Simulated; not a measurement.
# InP (F-43m): notebook, part 2 of 2

The steps go on from the part before.

### Step 3. Electron localisation function, exchange-only PBE

input.yaml

```yaml
crystal:
  lattice: { a: 5.861, b: 5.861, c: 5.861, alpha: 90.0, beta: 90.0, gamma: 90.0 }
  space_group: 216
  reduce_to_primitive: true
  atoms:
    - { symbol: In, wyckoff: "4a", position: [0.0, 0.0, 0.0] }
    - { symbol: P, wyckoff: "4c", position: [0.25, 0.25, 0.25] }
hamiltonian:
  xc: { exchange: pbe, correlation: none }
  pseudopotentials: { kind: paw, level: accurate }
kpoints:
  mp_grid: { grid: [8, 8, 8] }
scf:
  occupations: { method: fixed }
output:
  forces: true
  stress: true
  eigenvalues: true
  write_density: true
  write_potential: true
  elf: true
  volumetric_format: npy
```

Potentials or basis: built-in PAW earlier set.

The run is started by

```console
> dft run input.yaml --threads 1 --pin off --max-ram 2560MiB --backend cpu --events-out ev --progress --plain --runs-dir out
```

The program printed:

```text
Warning: In, P: the frozen core of the record relaxes in the run; the density that this induces, of no net charge, counts in the energy, the forces and the stress and is in none of the fields that output.write_density writes, but for the moments of the core's response to a field; where the core is relaxed in the converged state, core_induced_density.tsv beside their files holds, by atom and radius, the spherical part of it alone, to first order, the core's and, with some records, what their partial waves miss of the valence's (output.write_density, Limitations, says what it leaves out); compare the fields only with those of runs on the same records
Warning: RAYON_NUM_THREADS=1 ignored (pool sized by the plan → 1); use --threads N
crystal.space_group: 216 is read as F-43m: the typed cell holds In4P4 (In 4a, P 4c). Least distances (Å): In–In 4.144, In–P 2.538, P–P 4.144
crystal.space_group generates its sites in this order, which a site index counts, at these fractional coordinates of the primitive cell where crystal.reduce_to_primitive is true, and else of the cell that is read (crystal.supercell repeats the list replica by replica, and crystal.defects acts on that): 0: In [0.000000, 0.000000, 0.000000]; 1: P [0.250000, 0.250000, 0.250000];
Engine: dft, aarch64-unknown-linux-gnu
Pseudopotentials: kind: paw, level: accurate
Pseudopotential: In, paw, valence charge 21, recommended cutoff 620 eV (normal), In.paw#accurate
Pseudopotential: P, paw, valence charge 5, recommended cutoff 510 eV (normal), P.paw#accurate
Functional definition: unnamed
  exchange = pbe_x
  correlation = 0
Crystal: 2 atoms, lattice volume = 50.333 Å³
Basis set: ecut = 620 eV, 1807 PW (Γ), exchange–correlation on 72×72×72 points (8 copies of the dense FFT grid, shifted against one another)
Bands: 17, of which v1, the nominal top of the filled ones, is band 13 counted from 1 (12 counted from 0)
Symmetry: 24 space group operations
Space group: F-43m (ITA 216), of the structure as read, at distance tolerance 3.7e-5 Å
k-points: 29 of 512 (time reversal used)
Non-local potential: In, projectors of the file, l = 0: 3, l = 1: 3, l = 2: 3, l = 3: 2
Non-local potential: P, projectors of the file, l = 0: 3, l = 1: 3, l = 2: 2, l = 3: 1
PAW form: soft (Blöchl's): semilocal exchange-correlation on the pseudo side does not see the compensation charge
PAW frozen core: In, regenerated for the run's functional, and the local potential with it (the file was generated under x = pbe(κ = 0.804, μ = 0.2195149727645171), c = pbe(β = 0.06672455060314922))
PAW frozen core: P, regenerated for the run's functional, and the local potential with it (the file was generated under x = pbe(κ = 0.804, μ = 0.2195149727645171), c = pbe(β = 0.06672455060314922))
PAW one-centre angular grid: In, 590 points (default); XC on 64 Gauss nodes
PAW one-centre angular grid: P, 194 points (default); XC on 64 Gauss nodes
Initial density: superposition of atomic densities (chi_scale 0.1, normalization cell, long waves kept (reshape's long-wave potential 0.00 eV rms))
Initial wavefunctions: pseudopotential atomic-orbital guess
Functional: x = pbe(κ = 0.804, μ = 0.2195149727645171), c = none
SCF iter   1: F=—  HF=-9635.549149 eV  |F-HF|=—  |Δ(HF+E_count)|=         —  Δρ=3.50e-2  dr2=1.08e0  ethr=3.10e-3  ⟨swp⟩=4.3  Hψ=2090  notcnv=0  defer=49
preconditioner: auto → none  [insulator: Δε(μ)=0.982 eV  Ē_g=14.414 eV  n_scr=14 (ndim 8)  ℏωp=22.2 eV  f_vac=0.001  ε∞_Penn≈3.4]
SCF iter   2: F=—  HF=-9635.287359 eV  |F-HF|=—  |Δ(HF+E_count)|=   2.62e-1  Δρ=1.57e-2  dr2=1.06e-1  ethr=3.10e-3  ⟨swp⟩=3.0  Hψ=954  notcnv=0  defer=52
SCF iter   3: F=—  HF=-9635.275029 eV  |F-HF|=—  |Δ(HF+E_count)|=   1.23e-2  Δρ=7.01e-3  dr2=1.90e-2  ethr=4.06e-4  ⟨swp⟩=3.1  Hψ=823  notcnv=0  defer=55
SCF iter   4: F=—  HF=-9635.277496 eV  |F-HF|=—  |Δ(HF+E_count)|=   2.47e-3  Δρ=3.07e-3  dr2=3.33e-3  ethr=7.31e-5  ⟨swp⟩=2.9  Hψ=806  notcnv=0  defer=53
SCF iter   5: F=—  HF=-9635.277206 eV  |F-HF|=—  |Δ(HF+E_count)|=   2.90e-4  Δρ=5.50e-4  dr2=7.90e-5  ethr=1.28e-5  ⟨swp⟩=2.0  Hψ=808  notcnv=0  defer=53
SCF iter   6: F=—  HF=-9635.277248 eV  |F-HF|=—  |Δ(HF+E_count)|=   4.26e-5  Δρ=7.98e-5  dr2=2.00e-6  ethr=3.04e-7  ⟨swp⟩=2.7  Hψ=888  notcnv=0  defer=53
SCF iter   7: F=-9635.277249 eV  HF=-9635.277249 eV  |F-HF|=5.84e-9  |Δ(HF+E_count)|=   7.27e-7  Δρ=5.25e-6  dr2=6.19e-9  ethr=3.85e-10  ⟨swp⟩=10.1  Hψ=4254  notcnv=0
SCF 1 converged in 7 iterations: F = -9635.277249 eV  dr2 = 6.19e-9
SCF converged after 7 iterations
Free energy (F): -9635.277249 eV
Harris-Foulkes:  -9635.277249 eV  (|F-HF|=5.84e-9)
Internal energy: -9635.277249 eV  (E = F + TS)
E sigma→0 (E₀):  -9635.277249 eV
Fermi energy:    9.603489 eV
--- Per-component energies (eV) ---
  E_band       = -596.222308
  E_kinetic    = 524.482261
  E_local      = -5942.087229  (includes V_loc(G=0)·N_el)
  E_nonlocal   = 1461.712331
  E_hartree    = 2170.484849
  E_xc         = -698.066469
  E_vxc        = -248.403176  (∫ρ·V_xc dr)
  E_paw        = -4320.430175  (= ΣΔE_a, less E_core_relax)
  E_vpaw       = -732.892212  (= ΣTr[D̂ρ^β], less what the cores' own moments, if any, meet on the grid)
  E_core_relax = -0.001086  (the energy of the cores' relaxation)
  E_aug_tail   = -0.000050  (compensation charges beyond the density's cutoff)
  E_ewald      = -2831.470370
  E_core_change = 0.098689  (= ΣΔE_core)
  E_smearing   = -0.000000  (= −TS)
  E_closure    = 0.000000  (closes the sum)
  Σ components = -9635.277249   (vs F -9635.277249, Δ=0.00e0)
--- Forces (eV/Å), atoms counted from 1 ---
  atom   1  In    -0.00000000    -0.00000000     0.00000000
  atom   2  P      0.00000000     0.00000000    -0.00000000
  max |Σ_I F_I| component: 5.55e-17 eV/Å
--- Stress (GPa, compression-positive) ---
       12.332197       0.000000      -0.000000
        0.000000      12.332197      -0.000000
       -0.000000      -0.000000      12.332197
  P = ⅓ Tr σ = 12.3322 GPa (123.322 kbar)
--- Band table (eV; the first three rows and the last of 29) ---
  k-point 0: bands = ["-105.1635", "-63.6522", "-63.6522", "-63.6522", "-4.4732", "-4.4732", "-4.4732", "-4.3219", "-4.3219", "-1.9095", "9.6035", "9.6035", "9.6035", "10.2864", "13.7135", "13.7135", "13.7135"]
  k-point 1: bands = ["-105.1635", "-63.6522", "-63.6522", "-63.6522", "-4.4933", "-4.4656", "-4.4656", "-4.3218", "-4.3218", "-1.7309", "8.0642", "9.4189", "9.4189", "11.2364", "13.8919", "13.9870", "13.9870"]
  k-point 2: bands = ["-105.1635", "-63.6523", "-63.6522", "-63.6522", "-4.5390", "-4.4495", "-4.4495", "-4.3191", "-4.3191", "-1.2335", "6.1740", "9.0495", "9.0495", "11.3986", "14.4126", "14.4126", "14.9821"]
  k-point 28: bands = ["-105.1635", "-63.6523", "-63.6523", "-63.6522", "-4.6319", "-4.4120", "-4.3761", "-4.3418", "-4.3067", "0.5309", "4.0003", "6.6987", "6.7367", "13.9404", "14.0064", "15.2076", "15.9525"]
```

Run time: 7 s. Hardware: 1 thread of Arm Neoverse V1, shared host; peak memory 0.37 GiB.

Results:

- Free energy: -9635.2772 eV
- Pressure: 12.3 GPa
- Band gap on the k mesh: 0.68 eV, direct

Caveat: spin-orbit coupling is left out, which moves the levels of the heavy elements; the PAW data sets come from PBE, with cores solved anew for the run's functional, which leaves a small shift of forces and pressure.

### Step 4. Against experiment

Step 3. Measured gap of InP: 1.4236 eV (direct; 1.6 K; a printed reference work, data compilation). This calculation gives 0.68 eV (-0.74 eV). Spin-orbit coupling on In is left out. The value is that of exchange-only PBE, without temperature or zero-point motion.
